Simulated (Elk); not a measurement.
# BAs under changes of volume

One of the cells (13.899 Å³/atom); the others are scaled copies at fixed shape and fractional positions:

```xyz
2
Lattice="0.0000 2.4043 2.4043 2.4043 0.0000 2.4043 2.4043 2.4043 0.0000" Properties=species:S:1:pos:R:3 pbc="T T T"
As    3.6065    3.6065    3.6065
B     0.0000    0.0000    0.0000
```

```yaml
Program: Elk 11.2.3 (patched build)
Functional: PBE
Potentials_or_basis: APW+lo converged
rgkmax: 10
k_mesh: 10 × 10 × 10
Occupations: fermi-dirac, width 0.05 eV
Spin: no spin polarisation
```

```csv
volume (Å³/atom),energy over the lowest point (meV/atom),gap on the mesh (eV)
12.809,40.72,1.12
13.081,?,?
13.354,9.58,1.17
13.899,0.00,1.21
14.171,2.03,1.23
14.444,8.04,1.24
```

Problem. What does the run at 13.081 Å³/atom give?

Solution. Energy over the lowest point 22.18 meV/atom; gap on the mesh 1.14 eV.

Worked out: A Birch-Murnaghan fit of order 3 (a polynomial in V^(-2/3)) to the other rows has its minimum at 13.90 Å³/atom with B0 = V·E''(V) = 131 GPa and B' = 4.1. It gives 22.20 meV/atom at 13.081 Å³/atom, against the run's 22.18. A straight line through the other rows of the gap, of slope 1.02 eV per unit of ln V, gives 1.15 eV, against the run's 1.14.

Energies are extrapolated to zero smearing.

Caveats: some core charge leaks from the spheres.

A mesh can miss the band edges. Spin-orbit coupling on As is left out.

Time and hardware: 6 timed runs behind this (PBE equation of state; inputs of 2 atoms) took 2.4 to 3 min of wall time each (median 2.7 min), on 4 threads of Arm Neoverse V1. Launch command: `OMP_NUM_THREADS=4 elk`. The hosts were shared with other jobs.
